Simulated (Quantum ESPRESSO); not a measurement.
## ZnPt under changes of volume

One of the cells (14.395 Å³/atom); the others are scaled copies at fixed shape and fractional positions:

```xyz
2
Lattice="2.8640 0.0000 0.0000 0.0000 2.8640 0.0000 0.0000 0.0000 3.5100" Properties=species:S:1:pos:R:3 pbc="T T T"
Pt    0.0000    0.0000    0.0000
Zn    1.4320    1.4320    1.7550
```

- Program: Quantum ESPRESSO 7.5
- Functional: PBE
- Potentials or basis: SSSP 1.3 efficiency PBE
- Cutoff: 748 eV
- Density cutoff: 5987 eV
- k mesh: 9 × 9 × 8
- Occupations: fermi-dirac, width 0.05 eV
- Spin: no spin polarisation

```csv
volume (Å³/atom),energy over the lowest point (meV/atom),pressure (GPa)
13.532,?,?
13.820,24.91,10.9
14.107,9.23,6.3
14.395,1.22,2.2
14.683,0.00,-1.3
14.971,4.77,-4.4
15.259,14.83,-7.2
```

Problem. What does the run at 13.532 Å³/atom give?

Solution. Energy over the lowest point 49.24 meV/atom; pressure 16.0 GPa.

Worked out: A Birch-Murnaghan fit of order 3 (a polynomial in V^(-2/3)) to the other rows has its minimum at 14.59 Å³/atom with B0 = V·E''(V) = 176 GPa and B' = 5.4 at fixed shape and positions, which overstates the stiffness. It gives 49.38 meV/atom at 13.532 Å³/atom, against the run's 49.24, and -dE/dV = 16.3 GPa, against 16.0.

Energies are extrapolated to zero smearing.

Run times: 7 timed runs behind this (PBE single point; inputs of 2 atoms) took 35 to 51 s of wall time each (median 40 s), on one thread of Arm Neoverse V1. Launch command: `OMP_NUM_THREADS=1 pw.x -in pw.in > pw.out`. The hosts were shared with other jobs, which can slow a run.
